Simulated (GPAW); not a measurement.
CoH in GPAW: convergence with k mesh

Input of the first run (k mesh 3 × 3 × 3); the others differ in this setting and in those tied to it:

run.py

```python
import numpy as np
import spglib
from ase import Atoms
from ase.dft.bandgap import bandgap
from ase.io import read, write
from gpaw import GPAW
from gpaw.hyperfine import hyperfine_parameters

atoms = read('CoH.cif')
cell, positions, numbers = spglib.find_primitive(
    (atoms.cell[:], atoms.get_scaled_positions(), atoms.numbers), symprec=1e-4)
atoms = Atoms(numbers, cell=cell, scaled_positions=positions, pbc=True)
atoms.set_initial_magnetic_moments([2.0, 0.0])

calc = GPAW(mode='lcao',
            h=0.16,
            basis='dzp',
            xc='RPBE',
            kpts={'size': (3, 3, 3), 'gamma': True},
            occupations={'name': 'fermi-dirac', 'width': 0.05},
            convergence={'density': 1e-05, 'energy': 1e-05},
            maxiter=150,
            txt='gpaw.txt')
atoms.calc = calc
energy = atoms.get_potential_energy()
forces = atoms.get_forces()
calc.write('gs.gpw')
write('result.traj', atoms)
print(f'Energy: {energy:.6f} eV')
print('Forces (eV/A):')
print(forces.round(4))
print('Moments:', calc.get_magnetic_moments().round(3))
print('Fermi level:', round(calc.get_fermi_level(), 4), 'eV')
print(f'Gap: {bandgap(calc)[0]:.4f} eV, direct: {bandgap(calc, direct=True)[0]:.4f} eV')

mu_N = 3.15245125e-8  # eV/T
for core in (True, False):
    A = hyperfine_parameters(calc, exclude_core=not core)
    for a, A_vv in zip(atoms, A):
        iso = np.trace(A_vv) / 3
        dip = np.linalg.eigvalsh(A_vv - iso * np.eye(3))
        print('with core' if core else 'valence', a.symbol, f'contact field {iso / (2 * mu_N):.3f} T, dipolar',
              *(dip / (2 * mu_N)).round(3), 'T')
```

File CoH.cif:

```cif
data_CoH
_cell_length_a 3.68592342
_cell_length_b 3.68592342
_cell_length_c 3.68592342
_cell_angle_alpha 90.00000000
_cell_angle_beta 90.00000000
_cell_angle_gamma 90.00000000
_space_group_name_H-M_alt 'Fm-3m'
_space_group_name_Hall '-F 4 2 3'
_space_group_IT_number 225
loop_
_space_group_symop_operation_xyz
'x,y,z'
'-x,-y,-z'
'-y,x,z'
'y,-x,-z'
'-x,-y,z'
'x,y,-z'
'y,-x,z'
'-y,x,-z'
'x,-y,-z'
'-x,y,z'
'-y,-x,-z'
'y,x,z'
'-x,y,-z'
'x,-y,z'
'y,x,-z'
'-y,-x,z'
'z,x,y'
'-z,-x,-y'
'z,-y,x'
'-z,y,-x'
'z,-x,-y'
'-z,x,y'
'z,y,-x'
'-z,-y,x'
'-z,x,-y'
'z,-x,y'
'-z,-y,-x'
'z,y,x'
'-z,-x,y'
'z,x,-y'
'-z,y,x'
'z,-y,-x'
'y,z,x'
'-y,-z,-x'
'x,z,-y'
'-x,-z,y'
'-y,z,-x'
'y,-z,x'
'-x,z,y'
'x,-z,-y'
'-y,-z,x'
'y,z,-x'
'-x,-z,-y'
'x,z,y'
'y,-z,-x'
'-y,z,x'
'x,-z,y'
'-x,z,-y'
'x,y+1/2,z+1/2'
'-x,-y+1/2,-z+1/2'
'-y,x+1/2,z+1/2'
'y,-x+1/2,-z+1/2'
'-x,-y+1/2,z+1/2'
'x,y+1/2,-z+1/2'
'y,-x+1/2,z+1/2'
'-y,x+1/2,-z+1/2'
'x,-y+1/2,-z+1/2'
'-x,y+1/2,z+1/2'
'-y,-x+1/2,-z+1/2'
'y,x+1/2,z+1/2'
'-x,y+1/2,-z+1/2'
[... 41 lines left out ...]
'y+1/2,-x,z+1/2'
'-y+1/2,x,-z+1/2'
'x+1/2,-y,-z+1/2'
'-x+1/2,y,z+1/2'
'-y+1/2,-x,-z+1/2'
'y+1/2,x,z+1/2'
'-x+1/2,y,-z+1/2'
'x+1/2,-y,z+1/2'
'y+1/2,x,-z+1/2'
'-y+1/2,-x,z+1/2'
'z+1/2,x,y+1/2'
'-z+1/2,-x,-y+1/2'
'z+1/2,-y,x+1/2'
'-z+1/2,y,-x+1/2'
'z+1/2,-x,-y+1/2'
'-z+1/2,x,y+1/2'
'z+1/2,y,-x+1/2'
'-z+1/2,-y,x+1/2'
'-z+1/2,x,-y+1/2'
'z+1/2,-x,y+1/2'
'-z+1/2,-y,-x+1/2'
'z+1/2,y,x+1/2'
'-z+1/2,-x,y+1/2'
'z+1/2,x,-y+1/2'
'-z+1/2,y,x+1/2'
'z+1/2,-y,-x+1/2'
'y+1/2,z,x+1/2'
'-y+1/2,-z,-x+1/2'
'x+1/2,z,-y+1/2'
'-x+1/2,-z,y+1/2'
'-y+1/2,z,-x+1/2'
'y+1/2,-z,x+1/2'
'-x+1/2,z,y+1/2'
'x+1/2,-z,-y+1/2'
'-y+1/2,-z,x+1/2'
'y+1/2,z,-x+1/2'
'-x+1/2,-z,-y+1/2'
'x+1/2,z,y+1/2'
'y+1/2,-z,-x+1/2'
'-y+1/2,z,x+1/2'
'x+1/2,-z,y+1/2'
'-x+1/2,z,-y+1/2'
'x+1/2,y+1/2,z'
'-x+1/2,-y+1/2,-z'
'-y+1/2,x+1/2,z'
'y+1/2,-x+1/2,-z'
'-x+1/2,-y+1/2,z'
'x+1/2,y+1/2,-z'
'y+1/2,-x+1/2,z'
'-y+1/2,x+1/2,-z'
'x+1/2,-y+1/2,-z'
'-x+1/2,y+1/2,z'
'-y+1/2,-x+1/2,-z'
'y+1/2,x+1/2,z'
'-x+1/2,y+1/2,-z'
'x+1/2,-y+1/2,z'
'y+1/2,x+1/2,-z'
'-y+1/2,-x+1/2,z'
'z+1/2,x+1/2,y'
'-z+1/2,-x+1/2,-y'
'z+1/2,-y+1/2,x'
'-z+1/2,y+1/2,-x'
'z+1/2,-x+1/2,-y'
'-z+1/2,x+1/2,y'
'z+1/2,y+1/2,-x'
'-z+1/2,-y+1/2,x'
'-z+1/2,x+1/2,-y'
'z+1/2,-x+1/2,y'
'-z+1/2,-y+1/2,-x'
'z+1/2,y+1/2,x'
'-z+1/2,-x+1/2,y'
'z+1/2,x+1/2,-y'
'-z+1/2,y+1/2,x'
'z+1/2,-y+1/2,-x'
'y+1/2,z+1/2,x'
'-y+1/2,-z+1/2,-x'
'x+1/2,z+1/2,-y'
'-x+1/2,-z+1/2,y'
'-y+1/2,z+1/2,-x'
'y+1/2,-z+1/2,x'
'-x+1/2,z+1/2,y'
'x+1/2,-z+1/2,-y'
'-y+1/2,-z+1/2,x'
'y+1/2,z+1/2,-x'
'-x+1/2,-z+1/2,-y'
'x+1/2,z+1/2,y'
'y+1/2,-z+1/2,-x'
'-y+1/2,z+1/2,x'
'x+1/2,-z+1/2,y'
'-x+1/2,z+1/2,-y'
loop_
_atom_site_label
_atom_site_type_symbol
_atom_site_symmetry_multiplicity
_atom_site_Wyckoff_symbol
_atom_site_fract_x
_atom_site_fract_y
_atom_site_fract_z
_atom_site_occupancy
Co1 Co 4 a 0.0000000000 0.0000000000 0.0000000000 1
H1 H 4 b 0.5000000000 0.0000000000 0.0000000000 1
```

Potentials or basis: the program's PAW data sets (release 1.2.1) made for this functional, lcao:dzp.

Run with:

```bash
$ OMP_NUM_THREADS=1 python run.py
```

The cell comes from a database or a generator and needn't be the stable form of this composition.

Hardware: 1 thread of Arm Neoverse V2, with other jobs on the host.

| k mesh | energy less the tightest run, at zero smearing (meV/atom) | largest site moment (μB) | SCF cycles | CPU time (s) | peak memory (GiB) |
| --- | --- | --- | --- | --- | --- |
| 3 × 3 × 3 | 57.14 | 1.16 | 13 | 17 | 0.15 |
| 5 × 5 × 5 | -12.30 | 1.45 | 11 | 30 | 0.15 |
| 6 × 6 × 6 | 6.41 | 1.35 | 10 | 42 | 0.15 |
| 8 × 8 × 8 | 0.00 | 1.25 | 11 | 78 | 0.15 |
| 9 × 9 × 9 | timed out after 90 s | - | - | - | - |
| 11 × 11 × 11 | timed out after 110 s | - | - | - | - |
| 13 × 13 × 13 | timed out after 130 s | - | - | - | - |

Not settled before the last step: the energy (to 1 meV/atom), the largest site moment (to 0.02 μB). Meshes of other sizes hit other points, so gaps and Fermi surfaces needn't settle smoothly. The tightest run that finished is the yardstick and may itself not be fully converged.

Caveat, for the tightest run too: the k mesh is coarse (spacing up to 0.37 Å⁻¹), so the values aren't converged; the dipolar part lacks the spin inside other atoms' spheres; the real-space grid adds noise to forces; the basis of atomic orbitals isn't converged, which shifts pressures, moduli and gaps.
